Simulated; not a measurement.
## CdTe, space group P3_121: a calculation of the elastic constants

Run with an electronic-structure code, Python API.

`cdte.cif`
```cif
data_CdTe
_cell_length_a 4.624026
_cell_length_b 4.624026
_cell_length_c 10.500072
_cell_angle_alpha 90.00000
_cell_angle_beta 90.00000
_cell_angle_gamma 120.00000
_symmetry_space_group_name_H-M 'P 1'
_symmetry_Int_Tables_number 1
loop_
_symmetry_equiv_pos_as_xyz
'x, y, z'
loop_
_atom_site_label
_atom_site_type_symbol
_atom_site_fract_x
_atom_site_fract_y
_atom_site_fract_z
Cd1 Cd    0.506117    0.000000    0.333333
Cd2 Cd    0.000000    0.506117    0.666667
Cd3 Cd    0.493883    0.493883    0.000000
Te4 Te    0.502643    0.000000    0.833333
Te5 Te    0.000000    0.502643    0.166667
Te6 Te    0.497357    0.497357    0.500000
```

`elastic_cdte.py`:
```python
# -*- coding: utf-8 -*-
from dataclasses import replace
import warnings

import dft as az
from ase.io import read
import numpy as np

SMEARING = "fermi_dirac"
WIDTH_EV = 0.1
CUTOFF_EV = 320
MESH = (6, 6, 2)


def main():
    warnings.simplefilter("ignore", az.DeckWarning)

    atoms = read("cdte.cif")
    cell = az.Crystal.from_ase(atoms)

    setup = cell.calculation()
    setup = setup.functional(exchange="pbesol", correlation="lda").occupations(SMEARING, width=WIDTH_EV)
    setup = setup.eigensolver("auto", mixed_precision=False)
    setup = setup.basis(CUTOFF_EV)
    setup = setup.kpoints(*MESH)
    rest = setup.relax(cell=True).run(threads=1).lattice
    relaxed = az.Crystal(lattice=az.Lattice.of(rest.cell_ang))
    for site in rest.sites:
        relaxed = relaxed.atom(site.symbol, site.position_frac)
    setup = replace(setup, crystal=relaxed)
    print("relaxed volume {:.3f} A^3".format(abs(np.linalg.det(rest.cell_ang))))
    outcome = setup.elastic(az.ElasticMode.CLAMPED_ION).run(threads=1)
    elastic = outcome.elastic

    C = np.asarray(elastic.c_gpa)
    for i in range(6):
        for j in range(i, 6):
            if abs(C[i, j]) > 0.05:
                print(f"C{i + 1}{j + 1} = {C[i, j]:.1f} GPa")
    print("smallest eigenvalue of C:", round(elastic.stability.min_eigenvalue_gpa, 1), "GPa; tensor positive definite:", elastic.stability.min_eigenvalue_gpa > 0)
    if elastic.stability.min_eigenvalue_gpa > 0:
        m = elastic.moduli
        print(f"K = {m.k_hill_gpa:.1f}, G = {m.g_hill_gpa:.1f}, E = {m.youngs_gpa:.1f} GPa, Poisson ratio {m.poisson:.3f}, K/G = {m.k_hill_gpa / m.g_hill_gpa:.2f}")


if __name__ == "__main__":
    main()
```

Output of `python elastic_cdte.py`:
```text
relaxed volume 203.012 A^3
C11 = 55.2 GPa
C12 = 16.2 GPa
C13 = 25.7 GPa
C14 = 0.1 GPa
C22 = 55.2 GPa
C23 = 25.7 GPa
C24 = -0.1 GPa
C33 = 57.7 GPa
C44 = 21.9 GPa
C55 = 21.9 GPa
C56 = 0.1 GPa
C66 = 19.5 GPa
smallest eigenvalue of C: 19.5 GPa; tensor positive definite: True
K = 33.5, G = 19.0, E = 48.0 GPa, Poisson ratio 0.262, K/G = 1.76
```

Caveats:
- These settings explore the input space; cutoff and mesh may be short of convergence.
- The cutoff lies under the one recommended for these potentials.
- Under the recommended cutoff a pressure can be off by several GPa, even in sign.
- The mesh is modest for a metal, so energies can be off by several to tens of meV an atom and pressures by half a GPa or more; differences at equal mesh fare better.
- A positive definite tensor excludes instabilities under uniform strain alone; phonons elsewhere in the zone can still be imaginary.
- These are clamped-ion constants: where atoms have free coordinates under strain, the relaxed-ion ones can be far smaller or negative, so this tensor doesn't settle whether the crystal is stable.
- This cell is a computed structure, which may not be the phase found in nature.
- The constants belong to the cell that was strained; where it wasn't relaxed first it may be under stress.
- The script silences the warnings on its input, which a real study should read.
- It ran for 4.3 min on 1 thread of Intel(R) Xeon(R) Platinum 8259CL CPU @ 2.50GHz (Skylake/Cascade Lake), with other jobs on the host, peak memory 0.66 GiB.
